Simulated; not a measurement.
A series in volume per atom on HfPt

Results calculated with an electronic-structure code, not measured. Periodic Kohn-Sham DFT of a crystal at fixed atoms; pressure and stress are positive in compression; the energy is the free energy less that of spherical unpolarised free atoms; site moments are those in the method's own spheres, positive along +z.

Cell of the first row (space group Pm-3m, No. 221):
```
cell vectors (Å)
   3.1863     0.0000     0.0000
   0.0000     3.1863     0.0000
   0.0000     0.0000     3.1863
atoms (fractions of the cell vectors)
Hf  0.00000  0.00000  0.00000
Pt  0.50000  0.50000  0.50000
```

Settings of every row: method all-electron LAPW; functional PBE; relativity scalar; k mesh 11x11x11; filling fermi-dirac; smearing width 0.03 eV; basis error target 0.25 meV/atom; nucleus gaussian.

Atom start moment: 0 on all atoms.

Limits: no spin-orbit coupling on heavy atoms; the cell comes from a prototype or a list of computed structures and needn't be the stable phase.

| row | volume per atom (Å³) | energy less free atoms (eV/atom) | pressure (GPa) |
| --- | --- | --- | --- |
| 1 | 16.175 | -7.4473 | 32.581 |
| 2 | 16.512 | ? | ? |
| 3 | 16.849 | -7.5595 | 21.154 |
| 4 | 17.186 | -7.5987 | 16.237 |
| 5 | 17.523 | -7.6281 | 11.732 |
| 6 | 18.459 | -7.6643 | 1.09 |

Question: what energy less free atoms and pressure should row 2 give?

Worked fit of energy less free atoms. Take u = (V_r/V)^(2/3) − 1 with V_r = 17.186 Å³ an atom, which is twice the finite (Eulerian) strain; such expansions in the strain, on which the Birch-Murnaghan equation of state is built, carry the rest volume and the bulk modulus. The shown rows have u = 0.04125, 0.01329, 0, -0.01286, -0.04652. Least squares give energy less free atoms = −7.59875 + 2.6085 × u + 25.775 × u² eV/atom; a straight line predicts inner rows, each left out in turn, worse (root mean square 0.024 against 8.2e-05 eV/atom). The rows lie off it by 0.0000, 0.0000, 0.0000, -0.0001, 0.0000. The withheld row has u = 0.02703, so the fit gives −7.59875 + 2.6085 × (0.02703) + 25.775 × (0.02703)² = -7.5094 eV/atom.

The calculation gave -7.5094 eV/atom. The fit meets it to the printed digit.

Worked fit of pressure. Take u = (V_r/V)^(2/3) − 1 with V_r = 17.186 Å³ an atom, which is twice the finite (Eulerian) strain; such expansions in the strain, on which the Birch-Murnaghan equation of state is built, carry the rest volume and the bulk modulus. The shown rows have u = 0.04125, 0.01329, 0, -0.01286, -0.04652. Least squares give pressure = 16.2317 + 362.784 × u + 806.03 × u² GPa; a straight line predicts inner rows, each left out in turn, worse (root mean square 0.75 against 0.047 GPa). The rows lie off it by 0.013, -0.041, 0.005, 0.032, -0.009 (root mean square 0.024 GPa). The withheld row has u = 0.02703, so the fit gives 16.2317 + 362.784 × (0.02703) + 806.03 × (0.02703)² = 26.627 GPa.

The calculation gave 26.562 GPa. The fit lies 0.065 GPa (0.21 % of the column's range) above it; its largest miss of a shown row is 0.041 GPa.

Cost: 6 timed runs behind this (inputs of 2 atoms) needed 24 to 64 s of wall time each (median 39 s), on one thread (processor not recorded). The program was a development build.
